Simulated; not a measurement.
CuPd (Skaergaardite):

```
CELL_PARAMETERS angstrom
2.98800 0.00000 0.00000
0.00000 2.98800 0.00000
0.00000 0.00000 2.98800
ATOMIC_POSITIONS crystal
Pd 0.50000 0.50000 0.50000
Cu 0.00000 0.00000 0.00000
```

| Quantity | Value |
| --- | --- |
| Program | unnamed code |
| Task | relaxation of cell and atoms |
| Functional | PBEsol0 |
| Potentials or basis | built-in PAW |
| Cutoff | 420 eV (not typed: the program's choice for these potentials) |
| k mesh | 5 × 5 × 5 |
| Occupations | fermi-dirac, width 0.05 eV |
| Spin | no spin polarisation |

At the start: volume 13.34 Å³/atom.

**Question.** Where does the relaxation end?

**Answer.** It ends after 4 steps and the volume is 13.01 Å³/atom (-2.5 %); space group Pm-3m (No. 221, to 0.05 Å).

The path:
| step | energy change (eV) | largest force (eV/Å) | volume (Å³) |
| --- | --- | --- | --- |
| 1 | 0.0000 | 0.0000 | 26.68 |
| 2 | -0.0095 | 0.0000 | 26.06 |
| 3 | -0.0096 | 0.0000 | 26.02 |
| 4 | -0.0083 | 0.0000 | 26.02 |

Final structure:
```yaml
crystal:
  lattice:
    - [2.96334, 0.00000, 0.00000]
    - [0.00000, 2.96334, 0.00000]
    - [0.00000, 0.00000, 2.96334]
  atoms:
    - { symbol: Pd, position: [0.50000, 0.50000, 0.50000] }
    - { symbol: Cu, position: [0.00000, 0.00000, 0.00000] }
```

Caveat: the k mesh is coarse (spacing up to 0.42 Å⁻¹), so the values aren't converged, least of all with exact exchange; the plane-wave basis is chosen anew once the cell has moved, so the energies of steps on either side of that aren't comparable; the PAW data sets come from PBE, with cores solved anew for the run's functional, which leaves a small shift of forces and pressure.

Cost: the PBEsol0 cell relaxation behind this (2 atoms in its input) took 20 s on one NVIDIA H100 GPU, with 2 threads of AMD EPYC 7R13 (Zen 3). The host was shared, so the time is rough. The program was a development build.
